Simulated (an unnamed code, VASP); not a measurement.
## Cross-check of Zn15S16 (V_Zn) between VASP and the unnamed code

Wanted: the spread between two codes on one cell, functional and k mesh. The cell is taken from a series of runs on this material, whose earlier steps may have relaxed, scaled, displaced or heated it; both programs get it as it stands.

Calculated with the unnamed code; plane waves, with VASP 6.6.1 beside it; HSE06.

In doubt: a hybrid run on one k-point, which bears on gaps, levels and energies.

## 1. The starting structure

The cell holds 31 atoms: 15 Zn and 16 S. Cell: a = 9.277 Å, b = 9.277 Å, c = 9.277 Å, α = 109.5°, β = 109.5°, γ = 109.5°. It derives from ZnS (ZnS (F-43m)). Nearest the centre at fractional (0.250, 0.500, 0.250): S21 at 2.24 Å, S22 at 2.24 Å, S18 at 2.24 Å, S27 at 2.25 Å, Zn1 at 3.72 Å, Zn2 at 3.73 Å, Zn13 at 3.73 Å, Zn9 at 3.73 Å. The cell carries charge −2.

Coordinates:

```xyz
31
Lattice="-5.3564 5.3564 -5.3564 5.3564 5.3564 5.3564 5.3564 -5.3564 -5.3564" Properties=species:S:1:pos:R:3 pbc="T T T"
Zn    0.0462    0.0456   -0.0631
Zn    5.4025   -2.6125   -2.7209
Zn   -0.0356    5.4020   -5.2970
Zn   -0.0354    7.9777   -2.7208
Zn    2.6835   -2.6739   -5.3579
Zn    2.6223    0.0453   -2.6392
Zn    7.9790   -0.0368   -2.7209
Zn    5.3209    5.3201   -0.0631
Zn    0.0463    2.6213   -2.6392
Zn    5.4028   -0.0364   -5.2972
Zn    5.3206    2.7439   -2.6392
Zn   -2.6727    2.6824   -5.3580
Zn   -2.6115    5.4015   -2.7207
Zn    2.6836    2.6827   -5.3580
Zn    2.7447    5.3194   -2.6387
S     4.0286   -4.0106   -4.0213
S     4.0201   -1.3286   -1.3383
S     3.9787    1.3874    1.2937
S     4.0203    4.0193    4.0095
S     1.3384   -1.3370   -4.0214
S     1.3886    1.3877   -1.2968
S     1.3882    3.9779    1.2934
S     6.6948    1.3460   -1.3386
S    -1.3361    1.3374   -4.0214
S    -1.3277    4.0190   -1.3383
S     4.0202    1.3459   -4.0131
S     3.9788    3.9776   -1.2965
S    -4.0095    4.0278   -4.0216
S     1.3470    1.3462   -6.7033
S     1.3469    4.0193   -4.0130
S     1.3471    6.6938   -1.3384
```

## 2. The unnamed code: single point, HSE06

The unnamed code runs on its PAW soft_1 files.

With cell and atoms fixed, the geometry can't cause a difference; cores, projectors, grids and the points listed under the comparison can.

The input, input.yaml:

```yaml
crystal:
  checkpoint: "../qm2.relax.run"
  host: checkpoint
total_charge: -2
basis:
  ecutwfc: 420
  xc_grid: 2
hamiltonian:
  xc: hse06
  pseudopotentials: { kind: paw, paw: { folder: soft_1 } }
kpoints:
  mp_grid: { grid: [1, 1, 1], shift: [0.25, 0.25, 0.25] }
scf:
  occupations: { method: fixed }
  max_iter: 100
output:
  forces: true
  charged_corrections:
    epsilon: 6.09
    static_epsilon: 9.21
    defect_position: [0.25, 0.5, 0.25]
  eigenvalues: true
checkpoint:
  read: "../qm2.relax.run"
  write: "../qm2.hybq.run"
  compress: false
  write_wavefunctions: false
  write_every: 100000
```

Started as:

```sh
> dft run input.yaml --threads 8 --pin off --max-ram 18841MiB --backend cpu --events-out ev --progress --plain --runs-dir out
```

Numbers of over 12 decimals in the logs are rounded to 6 here.

The log of the run:

```text
Warning: kpoints.mp_grid.shift: disabling space-group detection — at a shift other than 0 and half a step a hybrid functional's run that is held to the crystal's symmetry can end above its lowest state, and by default nothing tells of it, so the full k-mesh is solved, and no spatial operation symmetrises the density, except that the density of a phonon batch's undisplaced supercell is averaged over the supercell's ow [...]
Warning: checkpoint.read: hamiltonian.xc differs: saved pbesol, current hse06; the SCF iterates under this deck's functional from the saved state
crystal.checkpoint: the structure is that of <dir>, a `relax` run, at its step 4: its result, under pbesol at a charge of -2 e; 31 atoms read, 0 with a starting moment; this deck's functional is hse06; crystal.structure_sha256 for this input is
exact exchange: scf.exx.singularity resolves to wigner_seitz, which cuts the screened interaction at the faces of the exchange supercell's Wigner-Seitz cell, so that each pair interacts once, at the shortest of its separations (the periodic images that this leaves out come, for a point-like exchange hole, to about 0.023 eV on a filled level). The cut falls within the interaction's reach, and what an exchange supercel [...]
Engine: dft, aarch64-unknown-linux-gnu
Pseudopotentials: kind: paw
Pseudopotential: Zn, paw, valence charge 12, recommended cutoff 420 eV (normal), soft_1/Zn.paw
Pseudopotential: S, paw, valence charge 6, recommended cutoff 420 eV (normal), soft_1/S.paw
Functional definition: HSE06
  parameter a = 0.25
  parameter omega = 0.11/bohr
  exchange = pbe_x - a*pbe_x_sr(omega) + a*exact_x_sr(omega)
  correlation = pbe_c
davidson cushion auto → on  (no smearing: the cushion is to keep the highest requested band from converging to the state above it; pin scf.eigensolver.cushion to override)
Crystal: 31 atoms, lattice volume = 614.706 Å³
Basis set: ecut = 420 eV, 12017 PW (Γ), exchange–correlation on 128×128×128 points (8 copies of the dense FFT grid, shifted against one another)
Bands: 170, of which v1, the nominal top of the filled ones, is band 139 counted from 1 (138 counted from 0)
Symmetry: 1 space group operations
k-points: 1
Non-local potential: Zn, projectors of the file, l = 0: 2, l = 1: 2, l = 2: 3, l = 3: 1
Non-local potential: S, projectors of the file, l = 0: 2, l = 1: 2, l = 2: 1
PAW form: soft (Blöchl's): semilocal exchange-correlation on the pseudo side does not see the compensation charge
PAW frozen core: Zn, regenerated for the run's functional, and the local potential with it (the file was generated under x = pbe(κ = 0.804, μ = 0.219515), c = pbe(β = 0.066725))
PAW frozen core: S, regenerated for the run's functional, and the local potential with it (the file was generated under x = pbe(κ = 0.804, μ = 0.219515), c = pbe(β = 0.066725))
PAW one-centre angular grid: Zn, 590 points (default); XC on 64 Gauss nodes
PAW one-centre angular grid: S, 110 points (default); XC on 64 Gauss nodes
Initial density: read from a saved state, or passed on in memory by an earlier SCF of this step, an earlier step, the calling program or the single point that the run made first
Initial wavefunctions: pseudopotential atomic-orbital guess
Functional: x = pbe(κ = 0.804, μ = 0.219515), c = pbe(β = 0.066725), warm-up for x = pbe(κ = 0.804, μ = 0.219515) + 0.25 (exact − pbe) at short range (hse, ω = 0.207870 Å⁻¹), c = pbe(β = 0.066725); HSE06 as pw.x's `hse` composes it (authors' and Libxc's form: `xc: wpbeh`)
iter 1 solved again at ethr=8.78e-5 eV; its pass at ethr=1.00e-1 eV (dr2=2.44e-1 eV) is discarded
[...]
Initial density: handed on by an earlier stage of this run
Initial wavefunctions: those handed on with the density
Functional: x = pbe(κ = 0.804, μ = 0.219515) + 0.25 (exact − pbe) at short range (hse, ω = 0.207870 Å⁻¹), c = pbe(β = 0.066725); HSE06 as pw.x's `hse` composes it (authors' and Libxc's form: `xc: wpbeh`)
Exchange kernel: α = 0.2500, screened, ω = 0.2079 Å⁻¹, Wigner–Seitz truncation, v(0) = 830.3357 eV·Å³, q-mesh 1×1×1, nearest image of the exchange supercell L = 9.28 Å, pair-density grid 36×36×36, without the augmentation charges, whose exchange is taken in its separable form (sized by the pseudopotential files, 54×54×54 at the most)
Frozen-core exchange: fock
SCF iter   1: F=—  HF=-64239.710008 eV  |F-HF|=—  |Δ(HF+E_count)|=         —  Δρ=2.27e-2  dr2=1.63e0  ethr=1.73e-6  ⟨swp⟩=9.0  Hψ=1281  notcnv=0
preconditioner: auto → none  [insulator: Δε(μ)=4.843 eV  Ē_g=13.301 eV  n_scr=140 (ndim 8)  ℏωp=25.0 eV  f_vac=0.019]
SCF iter   2: F=—  HF=-64239.307123 eV  |F-HF|=—  |Δ(HF+E_count)|=   4.03e-1  Δρ=4.70e-3  dr2=1.26e-1  ethr=1.73e-6  ⟨swp⟩=6.0  Hψ=896  notcnv=0
SCF iter   3: F=—  HF=-64239.353310 eV  |F-HF|=—  |Δ(HF+E_count)|=   4.62e-2  Δρ=4.17e-3  dr2=5.58e-2  ethr=1.73e-6  ⟨swp⟩=5.0  Hψ=809  notcnv=0
SCF iter   4: F=—  HF=-64239.346950 eV  |F-HF|=—  |Δ(HF+E_count)|=   6.36e-3  Δρ=1.80e-3  dr2=9.88e-3  ethr=1.73e-6  ⟨swp⟩=3.0  Hψ=536  notcnv=0
SCF iter   5: F=—  HF=-64239.363243 eV  |F-HF|=—  |Δ(HF+E_count)|=   1.63e-2  Δρ=1.17e-3  dr2=4.02e-3  ethr=1.73e-6  ⟨swp⟩=4.0  Hψ=476  notcnv=0
SCF iter   6: F=-64239.361543 eV  HF=-64239.361548 eV  |F-HF|=5.70e-6  |Δ(HF+E_count)|=   1.69e-3  Δρ=3.96e-5  dr2=1.58e-5  ethr=1.41e-6  ⟨swp⟩=3.0  Hψ=457  notcnv=0
SCF 2 stopped early in 6 iterations: F = -64239.361543 eV  dr2 = 1.58e-5
  Residual-converged pass: ⟨swp⟩=5.0  Hψ=681  notcnv=0  max |occ|·‖R‖ = 6.6e-6 eV (tolerance 6.7e-6 eV)  dr2=1.77e-5  dr2_onsite=1.42e-6  max |Δocc| = 0.0e0
  greatest PAW one-centre occupation: 0.987 electrons in one spin orbital (limit 2), on the Zn atom at site 9 (counted from 0), in its partial waves of l = 2
hybrid outer 1: dexx = +1.646e-1 eV, tail = 5.46e-4 eV
Exchange kernel: α = 0.2500, screened, ω = 0.2079 Å⁻¹, Wigner–Seitz truncation, v(0) = 830.3357 eV·Å³, q-mesh 1×1×1, nearest image of the exchange supercell L = 9.28 Å, pair-density grid 36×36×36, without the augmentation charges, whose exchange is taken in its separable form (sized by the pseudopotential files, 54×54×54 at the most)
Frozen-core exchange: fock
SCF iter   1: F=—  HF=-64239.354468 eV  |F-HF|=—  |Δ(HF+E_count)|=         —  Δρ=5.28e-5  dr2=2.32e-5  ethr=9.82e-7  ⟨swp⟩=4.0  Hψ=412  notcnv=0
preconditioner: auto → none  [insulator: Δε(μ)=4.838 eV  Ē_g=13.030 eV  n_scr=140 (ndim 8)  ℏωp=25.0 eV  f_vac=0.022]
SCF iter   2: F=—  HF=-64239.354475 eV  |F-HF|=—  |Δ(HF+E_count)|=   6.91e-6  Δρ=2.58e-5  dr2=4.73e-6  ethr=6.38e-9  ⟨swp⟩=5.0  Hψ=665  notcnv=0
SCF iter   3: F=—  HF=-64239.354486 eV  |F-HF|=—  |Δ(HF+E_count)|=   1.15e-5  Δρ=2.04e-5  dr2=1.97e-6  ethr=1.11e-9  ⟨swp⟩=5.0  Hψ=619  notcnv=0
SCF iter   4: F=—  HF=-64239.354486 eV  |F-HF|=—  |Δ(HF+E_count)|=   6.48e-7  Δρ=7.46e-6  dr2=2.01e-7  ethr=6.60e-10  ⟨swp⟩=3.0  Hψ=520  notcnv=0
SCF iter   5: F=—  HF=-64239.354486 eV  |F-HF|=—  |Δ(HF+E_count)|=   2.99e-7  Δρ=3.67e-6  dr2=1.17e-7  ethr=5.97e-11  ⟨swp⟩=7.0  Hψ=507  notcnv=0
SCF iter   6: F=-64239.354486 eV  HF=-64239.354486 eV  |F-HF|=6.20e-9  |Δ(HF+E_count)|=   3.37e-8  Δρ=9.79e-7  dr2=6.10e-9  ethr=4.10e-11  ⟨swp⟩=4.0  Hψ=452  notcnv=0
SCF 3 converged in 6 iterations: F = -64239.354486 eV  dr2 = 6.10e-9
  Residual-converged pass: ⟨swp⟩=4.0  Hψ=491  notcnv=0  max |occ|·‖R‖ = 1.6e-6 eV (tolerance 1.7e-6 eV)  dr2=6.42e-9  dr2_onsite=2.42e-9  max |Δocc| = 0.0e0
  greatest PAW one-centre occupation: 0.987 electrons in one spin orbital (limit 2), on the Zn atom at site 6 (counted from 0), in its partial waves of l = 2
hybrid outer 2: dexx = +1.264e-5 eV, tail = 1.89e-7 eV, Δε = 3.45e-3 eV (about 8.63e-5 eV left of the loop's levels), ΔF = 4.04e-3 eV/Å (tail 7.13e-4)
hybrid SCF converged: 2 outer / 12 inner (+4 warm-up), last move |dexx| = 1.26e-5 eV, tail = 1.89e-7 eV
Stability not checked: this state was not tested for a lower state beside it, because the functional holds exact exchange (a hybrid, or Hartree-Fock), whose exchange loop this test does not read (fock_operator; see scf.lower_state_search)
Free energy (F): -64239.354484 eV
Frozen-core exchange: fock
Harris-Foulkes:  -64239.354484 eV  (|F-HF|=6.20e-9)
Internal energy: -64239.354484 eV  (E = F + TS)
E sigma→0 (E₀):  -64239.354484 eV
Fermi energy:    4.965233 eV
--- Per-component energies (eV) ---
  E_band       = -442.934270
  E_kinetic    = 3922.855779
  E_local      = -34886.789746  (includes V_loc(G=0)·N_el)
  E_nonlocal   = 12960.233232
  E_hartree    = 13409.037952
  E_xc         = -2105.206497
  E_vxc        = -1701.511703  (∫ρ·V_xc dr)
  E_exx        = -813.633353  (= α·E_x^exact, valence–valence)
  E_paw        = -37975.974099  (= ΣΔE_a)
  E_vpaw       = -5928.508930  (= ΣTr[D̂ρ^β])
  E_aug_tail   = -0.004002  (compensation charges beyond the density's cutoff)
  E_ewald      = -18757.990217
  E_core_change = 8.116465  (= ΣΔE_core)
  E_smearing   = -0.000000  (= −TS)
  E_closure    = 0.000003  (closes the sum)
  E_deformation_potential = -23.522831  (in the stress; not in F)
  Σ components = -64239.354484   (vs F -64239.354484, Δ=-7.28e-12)
--- Forces (eV/Å), atoms counted from 1 ---
  atom   1  Zn     0.02018901     0.01913986     0.00262079
  atom   2  Zn     0.01892331    -0.00208127    -0.01854760
  atom   3  Zn    -0.01888549     0.01806527    -0.00315149
  atom   4  Zn    -0.01867167     0.00329331    -0.01875581
  atom   5  Zn    -0.00084263    -0.00041072    -0.00042909
  atom   6  Zn     0.00242815     0.01983139     0.02040757
  atom   7  Zn     0.00131727    -0.01780531    -0.01802065
  atom   8  Zn    -0.01815004    -0.01961300     0.00299240
  atom   9  Zn     0.01972693     0.00305815     0.02020943
  atom  10  Zn     0.01832272    -0.01939693    -0.00196958
  atom  11  Zn    -0.01794775    -0.00264626     0.01998815
  atom  12  Zn    -0.00009426     0.00128572    -0.00029234
  atom  13  Zn    -0.00356823     0.01908824    -0.01914153
  atom  14  Zn    -0.00023693     0.00000898    -0.00088690
  atom  15  Zn    -0.00204314    -0.01843843     0.01882266
  atom  16  S     -0.01044255    -0.00759654     0.00770704
  atom  17  S      0.00852445    -0.01045614    -0.00738272
  atom  18  S     -0.01702573     0.01643408    -0.01753565
  atom  19  S      0.00726957     0.00715404     0.01065000
  atom  20  S      0.00998055     0.00735721     0.00661908
  atom  21  S      0.01600453     0.01599177     0.01581227
  atom  22  S      0.01675275    -0.01759525    -0.01710266
  atom  23  S      0.01076837    -0.00779468    -0.00748935
  atom  24  S      0.00756398     0.01023461     0.00721566
  atom  25  S     -0.00937147     0.00844091    -0.00807100
  atom  26  S      0.00740236    -0.00775649    -0.01035971
  atom  27  S     -0.01727157    -0.01674582     0.01502248
  atom  28  S     -0.00746108    -0.01010154     0.00846295
  atom  29  S     -0.00715342    -0.00849173     0.01046797
  atom  30  S     -0.00808961     0.00768413    -0.01011959
  atom  31  S     -0.00795095     0.00985338    -0.00778513
  max |Σ_I F_I| component: 4.23e-5 eV/Å
--- Charged-cell corrections in eV (Makov–Payne, q = -2.000 e, ε = 6.090 of the electrons, 9.210 with the ions) ---
  F (periodic)     = -64239.354484  (uncorrected; the corrections below are reported, never added to it)
  E_corr1          = +1.606480  (monopole, q²α_M/2εL)
  F Makov-Payne    = n/a  (the rows are of the electrons' constant alone; dft place-levels tells what screens the charge)
  no potential alignment in this run, which stands beside a crystal: run the host's input off dft write-host-input, and read the two finished runs by dft place-levels (neither reads a slab, a wire or a sheet, whose cell leaves a vacuum)
--- Band table (eV) ---
  k-point 0: bands = [... 135 lower, 4.4599, 4.9649, 4.9649, 4.9652, 9.8040, 9.8040, 9.8040, 10.1123, ... 27 higher]
```

Elapsed: 41 s, on 8 threads of Arm Neoverse V2, shared host; peak memory 1.3 GiB.

(Part 1 of 2 ends here.)

[Lines on the potential files, build, host, timing and source positions are cut from VASP's logs without a mark.]

[Logs are printed without paths, hosts, clocks, repeated set-up lines and the standing remarks that a program may print on its own settings, such as how far it seeks lower states.]

[Hosts, paths, dates, database ids (printed as entryN), source tags and the programs' standing remarks are cut or masked in the printed files.]

[VASP runs that did not converge can be left out without a line of their own.]
